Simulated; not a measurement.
SnF₃ (started from an entry of an open crystallographic database), relaxed with r2SCAN+rVV10: it is cubic, Fm-3m (No. 225); conventional cell a = 8.673 Å, 20.39 Å³ an atom. Sn is surrounded by 6 F at 2.36 Å; Sn is surrounded by 6 F at 1.98 Å; F is surrounded by 2 Sn at 1.98–2.36 Å. The primitive cell holds 8 atoms in 163.09 Å³. No spin polarisation and no zero-point or thermal motion.

Computed values: HSE06 (4×4×4) gives a least gap of 4.06 eV and a least direct gap of 4.62 eV. r2SCAN's ε∞ is 2.44.

(1) What is the density?

(2) At what wavelength does absorption set in by HSE06, excitons left aside?

(3) What refractive index and reflectivity at normal incidence follow, below the gap and above the phonons?

Results:

(1) The cell holds 2 Sn, 6 F: M = 2×118.710 + 6×18.998 = 351.41 u in V = 163.09 Å³. ρ = 1.66054 × M/V = 1.66054 × 351.41/163.09 = 3.578 g/cm³, for the static r2SCAN+rVV10 lattice.

(2) λ = 1239.84 eV nm/E: 305 nm for the least gap, where it needs phonons and is weak, and 268 nm for direct transitions. That lies in the ultraviolet, so by this gap the crystal is transparent to visible light.

(3) n = √2.44 = 1.562; R = ((n − 1)/(n + 1))² = (0.562/2.562)² = 4.8 % a face.

Spin-orbit coupling is left out, which matters wherever the heavy atoms make up the band edges.

The meshes of the hybrids are coarse, so their gaps aren't converged to the digits shown.

For a response run the program warns that the ground state's bands aren't all converged, so ε∞ carries an extra error.
